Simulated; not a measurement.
This input for AlN was spoiled on purpose:

```yaml
crystal:
  lattice:
    - [0.0, 2.0352713043, 2.0352713043]
    - [2.0352713043, 0.0, 2.0352713043]
    - [2.0352713043, 2.0352713043, 0.0]
  atoms:
    - { symbol: Al, position: [0.0, 0.0, 0.0] }
    - { symbol: "N", position: [0.5, 0.5, 0.5] }
basis:
  ecutwfc: 420
  ecutrho_ratio: 4
kpoints:
  mp_grid: { grid: [14, 14, 14] }
hamiltonian:
  xc: pbe
scf:
  occupations: { method: gaussian, width: 0.05 }
  max_iter: 1
output:
  forces: true
  stress: true
```

Launched as:
```sh
dft run input.yaml --threads 2 --pin off --max-ram 2662MiB --backend cpu --events-out ev --progress --plain --runs-dir out
```

Q: What is wrong with it?

A: Too few SCF iterations. Against the sound input: scf.max_iter: 1.

What the program printed:

SCF trace (energy estimate counted from the last row):
```tsv
iteration	ΔE (eV)	density residual (eV)
1	0.000	6.39e-5
```

```
Error: did not converge after 1 iterations: onsite_residual = 1.02e-4 (threshold 1.00e-7), under the density mixer `msr1`, which `scf.mixing.algorithm: auto` chose by the deck's other keys (type `scf.mixing.algorithm: msr1` to keep it); raise `scf.max_iter`, which need not help a stalled SCF, or adjust the mixing (`scf.mixing`) or, under a smearing, its width (`scf.occupations.width`, in either direction: another width is another result); this SCF holds its density and magnetisation to the symmetry operations that it keeps, and cannot end on a state that breaks one of them: if the state sought breaks one, re-run with `crystal.symmetry.detect: false`, without `crystal.symmetry.time_reversal: true`, on a non-collinear deck whose state breaks time reversal, with `crystal.symmetry.time_reversal: false` beside it (there exact exchange or a DFT+U term alone can polarise the run; a magnetic state …
```

The run ended without convergence. Run time: 0.34 s on 2 threads of Arm Neoverse V1, on a shared host, peak memory 0.23 GiB. The run before the change (PBE, 420 eV, 14×14×14 mesh) gave:

| run | P (GPa) | gap on the mesh (eV) | cell moment (μB) | largest force component (eV/Å) |
| --- | --- | --- | --- | --- |
| sound | 0.0 | 4.44 | – | 0.000 |

The chain of runs began from a cell as deposited in COD, expanded in volume.

Of that run: Kohn–Sham gaps of semilocal functionals lie under measured ones, often by a third or more.
